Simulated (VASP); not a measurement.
Crystal: ScRu.

```
Ru Sc
1.0
     3.20300    0.00000    0.00000
     0.00000    3.20300    0.00000
     0.00000    0.00000    3.20300
Ru Sc
1 1
Direct
  0.00000 0.00000 0.00000
  0.50000 0.50000 0.50000
```

```yaml
Program: VASP 6.6.1
Task: single point
Functional: PBE
Potentials_or_basis: VASP PAW PBE potentials, release 64 (Ru_pv, Sc_sv)
Cutoff: 520 eV
k_mesh: 8 × 8 × 8
Occupations: fermi-dirac, width 0.05 eV
Spin: no spin polarisation
```

On this cell: pressure 1.3 GPa; largest force zero by symmetry; band gap on the k mesh none (metal or under the smearing width).

The same run follows on a disturbed copy (atoms moved at random, drawn with an rms of 0.05 Å):

```xyz
2
Lattice="3.2030 0.0000 0.0000 0.0000 3.2030 0.0000 0.0000 0.0000 3.2030" Properties=species:S:1:pos:R:3 pbc="T T T"
Ru   -0.0070    0.0246   -0.0235
Sc    1.6231    1.5919    1.6115
```

Problem. What does the disturbed cell give?

Solution. The energy (extrapolated to zero smearing) moves by +4.2 meV/atom; pressure 1.4 GPa; largest force 0.303 eV/Å; band gap on the k mesh none (metal or under the smearing width).

Forces in eV/Å, atoms in the order of the input:
```
Ru   0.155 -0.185  0.182
Sc  -0.155  0.185 -0.182
```

Of two timed runs behind this (PBE single point; inputs of 2 atoms), the shorter took 12 s of wall time and the longer 2.8 min, on one MPI rank of Intel Xeon Platinum 8375C (Ice Lake). Launch command: `mpirun -np 1 vasp_std > vasp.out`. The hosts were shared with other jobs, which can slow a run.
